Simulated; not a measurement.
**ScH₂: how the free axis answers a strain**

ScH₂, Fm-3m, a = 4.763 Å. The structure is a COD entry; whether it is the stable form wasn't checked. The program: r2SCAN, PAW, 500 eV, Γ-centred 10×10×8 mesh on 6 atoms, Gaussian smearing 0.10 eV; no spin polarisation. Series: uniaxial strain along a, with b, c and atoms relaxed; x is the strain in per cent. The axes a, b, c are those of the computed cell (3.368, 3.368, 4.763 Å), along [1 1 0], [-1 1 0], [0 0 1] of the cell named above. y is the change of c in per cent of 4.763 Å.

| x (%) | y (%) |
| --- | --- |
| -4.5 | 1.79 |
| -3.0 | 1.19 |
| -1.5 | 0.60 |
| 0.0 | 0.00 |
| 1.5 | ? |
| 3.0 | -1.04 |
| 4.5 | -1.46 |

Problem. Fit y = c1 x + c2 x² to the other rows, say what c1 measures, and predict the missing y.

Solution. Least squares on the rows shown. y = −0.3652 x + 0.008256 x². So −c1 = 0.365 is Poisson's ratio for this pair of axes. Along b the same runs (not shown) give 0.04. With a term in x³ added, the coefficient of x becomes -0.3829, 5 % more, which shows how far this figure hangs on the form. At x = 1.5 the fit asked for gives -0.53 %. The run gave -0.54 %, so the fit is 0.01 % too high, within the rms miss on the fitted rows (0.02 %).

Wall time of the runs with 6 atoms in the input, where recorded: r2SCAN single point, 11 s; r2SCAN cell relaxation (6 runs), 67 s to 1.9 min each. They ran on one thread (processor not recorded). The times give a sense of scale, and aren't a controlled comparison. The program was a development build.
